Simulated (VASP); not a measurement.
A run of VASP 6.6.1 is set up as follows.

File POSCAR:

```
GaP
1.0
    3.8417188846      0.0000000000      0.0000000000
   -1.9208594423      3.3270261483      0.0000000000
    0.0000000000      0.0000000000      6.3329327300
Ga P
2 2
Direct
    0.3333333333      0.6666666667      0.0000544900
    0.6666666667      0.3333333333      0.5000544900
    0.3333333333      0.6666666667      0.3739455100
    0.6666666667      0.3333333333      0.8739455100
```

INCAR.step1

```
SYSTEM = GaP
  PREC = Accurate
  ENCUT = 600
  EDIFF = 1E-8
  ISMEAR = -1
  SIGMA = 0.05
  LREAL = .False.
  LASPH = .True.
  NELM = 80
  ALGO = Normal
  ISIF = 3
  LWAVE = .False.
  LCHARG = .False.
  GGA = PE
  IBRION = 2
  NSW = 40
  EDIFFG = -0.002
```

File INCAR.step2:

```
SYSTEM = GaP
  PREC = Accurate
  ENCUT = 600
  EDIFF = 1E-8
  ISMEAR = -1
  SIGMA = 0.05
  LREAL = .False.
  LASPH = .True.
  NELM = 80
  ALGO = Normal
  ISIF = 2
  LWAVE = .False.
  LCHARG = .False.
  GGA = PE
  IBRION = 8
  NSW = 1
```

File KPOINTS:

```
Automatic mesh
0
Gamma
  6 6 3
  0 0 0
```

Potentials or basis: VASP PAW PBE potentials, release 64 (Ga_d, P).

Command:

```bash
$ cat potpaw_PBE.64/Ga_d/POTCAR potpaw_PBE.64/P/POTCAR > POTCAR
$ cp INCAR.step1 INCAR
$ mpirun -np 1 vasp_std > vasp.out
$ cp CONTCAR POSCAR
$ cp INCAR.step2 INCAR
$ mpirun -np 1 vasp_std > vasp.out
```

**Question.** What does it give for the highest phonon frequency at Γ, LO-TO splitting left out?

**Answer.** 353 cm⁻¹.

**Question.** What does it give for the relaxed volume?

**Answer.** 20.86 Å³/atom.

**Question.** What does it give for the relaxed cell?

**Answer.** a = 3.882 Å, b = 3.882 Å, c = 6.394 Å, α = 90.00°, β = 90.00°, γ = 120.00°.

Phonon frequencies in cm⁻¹ (negative: imaginary):
```tsv
q point	frequencies
(0.000, 0.000, 0.000)	0 0 0 77 77 224 334 334 342 345 345 353
```

Timing: the PBE phonon run behind this needed 9.2 min of wall time on one MPI rank of AMD EPYC 9R45 (Zen 5). The host was shared with other jobs.
